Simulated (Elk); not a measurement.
CdTe:

```
Te Cd
1.0
     4.63327    0.00000    0.00000
    -2.31663    4.01253    0.00000
     0.00000    0.00000    7.60243
Te Cd
2 2
Direct
  0.66667 0.33333 0.87464
  0.33333 0.66667 0.37464
  0.66667 0.33333 0.50036
  0.33333 0.66667 0.00036
```

Measurements of this composition are mostly on another form, of space group No. 216.

Base run:

```yaml
Program: Elk 11.2.3 (patched build)
Functional: LDA
Potentials_or_basis: APW+lo
rgkmax: 8
k_mesh: 7 × 7 × 4
Occupations: fermi-dirac, width 0.05 eV
Spin: no spin polarisation
```

Its results: band gap on the k mesh 0.43 eV, direct; largest force 0.009 eV/Å.

The run is repeated on the same cell with these changes: functional from LDA to PBEsol. What comes out?

Band gap on the k mesh 0.58 eV, direct; largest force 0.004 eV/Å.

Caveats: spin-orbit coupling is left out, which moves the levels of the heavy elements; some core charge leaks from the spheres; forces at this basis size can be off by some per cent (some runs).

Wall times with 4 atoms in the input: LDA band structure, 52 s; PBEsol band structure, 57 s. They ran on 8 threads of Arm Neoverse V1. Launch command: `OMP_NUM_THREADS=8 elk`. The times give a sense of scale, and aren't a controlled comparison. The hosts were shared with other jobs, which can slow a run.
